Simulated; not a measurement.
TiH under strains and displacements

Method: DFT PBE, scalar-relativistic, plane waves, PAW.

Cutoff 420 eV; k points 18×18×8 on the computed 4-atom cell (Γ-centred); Gaussian smearing, width 0.10 eV; no spin polarisation.

Reference cell:

```yaml
crystal:
  lattice:
    - [2.87758, 0.00000, 0.00000]
    - [-1.43879, 2.49206, 0.00000]
    - [0.00000, 0.00000, 5.26329]
  atoms:
    - { symbol: Ti, position: [0.00000, 0.00000, 0.00000] }
    - { symbol: Ti, position: [0.00000, 0.00000, 0.50000] }
    - { symbol: H, position: [0.66667, 0.33333, 0.75000] }
    - { symbol: H, position: [0.33333, 0.66667, 0.25000] }
```

Each variant moves atoms of this cell by the vectors given, if any (Å), and then applies a symmetric strain (tensor components, Cartesian axes). The reference cell isn't relaxed at this level. Energies are per atom at zero smearing, counted from the lowest variant. Pressure is positive in compression.

1. strain (xx yy zz yz xz xy, %) -1.54 -1.54 1.46 0.00 0.00 0.00
2. strain (xx yy zz yz xz xy, %) -2.38 -2.38 3.62 0.00 0.00 0.00
3. strain (xx yy zz yz xz xy, %) 0.98 0.98 3.98 0.00 0.00 0.00

| result | ΔE (meV/atom) | P (GPa) |
| --- | --- | --- |
| A | 12.0 | -6.64 |
| B | 11.9 | 1.53 |
| C | 0.0 | 1.76 |

Question: Which variant gave which result?

Answer: A is 3, B is 2, C is 1. The pressure falls as the cell grows: from the smallest volume to the largest the variants are 1, 2, 3.

Timing: 3 timed runs behind this (PBE single point; inputs of 4 atoms) needed 13 to 17 s of wall time each, on one thread (processor not recorded). Launch command: `dft run input.yaml --threads 1 --pin off --max-ram 1331MiB --backend cpu --events-out ev --progress --plain --runs-dir out`. The program was a development build.
